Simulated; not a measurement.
# Ga$_{2}$O$_{3}$: do energies and stresses tell the same story?

The calculation used an electronic-structure code, DFT PBE, scalar-relativistic, plane waves, PAW.

Plane waves to 420 eV, a k mesh through Γ of 10×10×6 on the computed 10-atom cell and Gaussian smearing (0.02 eV); no spin polarisation.

Relaxed cell: C2/m, a = 12.455 Å, b = 3.084 Å, c = 5.878 Å, α = 90.00°, β = 103.70°, γ = 90.00°, 10 atoms in the primitive cell.

Energies at zero smearing and pressures from the stress tensor, at volumes with shape and atoms relaxed:
```
V (Å³/atom) E − E(first) (meV/atom) P (GPa)
     10.307                     0.00    10.80
     10.636                   -16.11     5.03
     10.965                   -21.14     0.00
     11.294                   -16.59    -4.33
     11.623                    -3.82    -8.03
```

Q: Check P = −dE/dV between neighbouring volumes, and get the bulk modulus from the pressures alone.

A: With 1 eV/Å³ = 160.2 GPa:
```tsv
middle V (Å³/atom)	−ΔE/ΔV (GPa)	mean P (GPa)
10.472	7.844	7.911
10.801	2.454	2.514
11.130	-2.220	-2.162
11.459	-6.216	-6.176
```

The two differ by 0.07 GPa at most. The mean of two end pressures misses the average over a step by about ΔV² P″/12, up to 0.06 GPa here; with that taken off 0.01 GPa remains. Around V = 10.965 Å³/atom, the two neighbours give B = −V ΔP/ΔV = 10.965 × 9.35 / 0.658 = 155.9 GPa, against B0 = 154.8 GPa from the Birch–Murnaghan fit of the energies.

Wall times with 10 atoms in the input, where recorded: PBE cell relaxation, 2.2 min on 2 threads of Arm Neoverse V2; PBE single point, 2.6 min on 2 threads of Arm Neoverse V2; PBE fixed-volume relaxation (2 runs), 2.9 min each on 2 threads of Intel Xeon Platinum 8488C (Sapphire Rapids). Each time covers all that its run computed. The hosts were shared, so the times are rough. The program was a development build.
